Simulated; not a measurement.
ZrHg₃: what symmetry allows forces and stress to be

```yaml
crystal:
  lattice:
    - [4.36520, 0.00000, 0.00000]
    - [0.00000, 4.36520, 0.00000]
    - [0.00000, 0.00000, 4.36520]
  atoms:
    - { symbol: Zr, position: [0.00000, 0.00000, 0.00000] }
    - { symbol: Hg, position: [0.00000, 0.50000, 0.50000] }
    - { symbol: Hg, position: [0.50000, 0.00000, 0.58591] }
    - { symbol: Hg, position: [0.50000, 0.50000, 0.00000] }
```

Method: DFT PBE, scalar-relativistic, plane waves, PAW.

Cutoff 420 eV; k points 8×8×8 on the computed 4-atom cell (Γ-centred); Gaussian smearing, width 0.10 eV; no spin polarisation.

This distorted cell has space group Pmm2, with 4 operations.

Q: Without a calculation: in which directions can each atom feel a force?

A: A force must be left unchanged by every operation that keeps its atom in place, so it lies in the space that those operations leave fixed. Atoms that the group maps onto each other feel forces of one size.
| atom | site symmetry | operations at the site | equivalent to atom | allowed force (Cartesian) |
| --- | --- | --- | --- | --- |
| Zr1 | mm2 | 4 | 1 | along (0.00, 0.00, 1.00) |
| Hg2 | mm2 | 4 | 2 | along (0.00, 0.00, 1.00) |
| Hg3 | mm2 | 4 | 3 | along (0.00, 0.00, 1.00) |
| Hg4 | mm2 | 4 | 4 | along (0.00, 0.00, 1.00) |

That leaves 4 independent force components of 12, tied by 1 condition that the forces sum to zero, so 3 remain. A relaxation in this cell that keeps the symmetry moves the atoms in these directions alone.

Q: And the stress tensor?

A: It must be invariant under the point group, which leaves 3 independent components: yz, xz, xy vanish.

Q: Do the computed values obey this?

A: Yes. Forces (eV/Å):
```
Zr1  0.000  0.000  1.128
Hg2  0.000  0.000 -0.375
Hg3  0.000  0.000 -1.762
Hg4  0.000  0.000  1.010
```

Stress (GPa, compression positive, xx yy zz yz xz xy): 8.57 8.09 7.26 0.00 0.00 0.00. The program imposes the same operations on density, forces and stress, so this confirms the analysis and is no independent test of the calculation.

Spin–orbit coupling is left out, which can shift energies with elements as heavy as these.

The PBE single point behind this (4 atoms in its input) took 41 s on one thread (processor not recorded). The program was a development build.
